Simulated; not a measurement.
# Ga$_{3}$Ni$_{2}$: frozen-core PAW against all-electron methods

```
Ga Ni
1.0
     4.05000    0.00000    0.00000
    -2.02500    3.50740    0.00000
     0.00000    0.00000    4.89000
Ga Ni
3 2
Cartesian
  0.0000 0.0000 0.0000
  0.0000 2.3383 3.0562
  2.0250 1.1691 1.8337
  0.0000 2.3383 0.6748
  2.0250 1.1691 4.2152
```

Atom numbers follow the list: Ga1, Ga2, Ga3, Ni4, Ni5.

Conventional cell: a = 4.050 Å, b = 4.050 Å, c = 4.890 Å, α = 90.00°, β = 90.00°, γ = 120.00°. Around Ga (atom 1) lie 6 Ni at 2.43 Å. Around Ga (atom 2) lie 5 Ni at 2.38 to 2.61 Å and 3 Ga at 2.64 Å. Ni (atom 4) is surrounded by 8 Ga at 2.38 to 2.61 Å and 3 Ni at 2.70 Å.

The cell is COD entry 7221118, as deposited and not checked against the literature; nothing was relaxed. It is an old determination, and later ones may differ.

Levels of theory: DFT, PBE, PAW with the program's default frozen-core files, scalar-relativistic; DFT, PBE, all-electron LAPW, scalar-relativistic.

For PAW: a Γ-centred 9×9×6 k mesh, Fermi–Dirac smearing of 0.05 eV, cutoff 420 eV, spin-polarised from start moments Ni4 1.5, Ni5 1.5 μB (the moments died away, and the run ended non-magnetic). LAPW targets a basis error of 0.5 meV/atom. The runs share mesh, smearing and spin set-up. Plane-wave (PAW) pressures include the program's estimate of the Pulay term.

Stress and pressure are positive in compression.

Levels count from the Fermi level.

PAW results:

```tsv
quantity	PAW
pressure (GPa)	2.70
stress xx (GPa)	2.47
stress zz (GPa)	3.15
force on Ga2, z (eV/Å)	0.779
force on Ni4, z (eV/Å)	-0.147
highest filled level at M (eV)	-1.289
lowest empty level at M (eV)	1.009
highest filled level at L (eV)	-0.083
lowest empty level at L (eV)	1.291
highest filled level at A (eV)	-1.534
lowest empty level at A (eV)	1.511
```

**Question.** What does LAPW (all electrons) give for the same quantities?

**Answer.** 
```tsv
quantity	LAPW
pressure (GPa)	2.73
stress xx (GPa)	2.51
stress zz (GPa)	3.18
force on Ga2, z (eV/Å)	0.779
force on Ni4, z (eV/Å)	-0.148
highest filled level at M (eV)	-1.288
lowest empty level at M (eV)	1.011
highest filled level at L (eV)	-0.083
lowest empty level at L (eV)	1.291
highest filled level at A (eV)	-1.533
lowest empty level at A (eV)	1.513
```

Of two timed runs behind this (inputs of 5 atoms), the shorter took 40 s of wall time and the longer 1.9 min, on 2 threads (processor not recorded). The program was a development build.
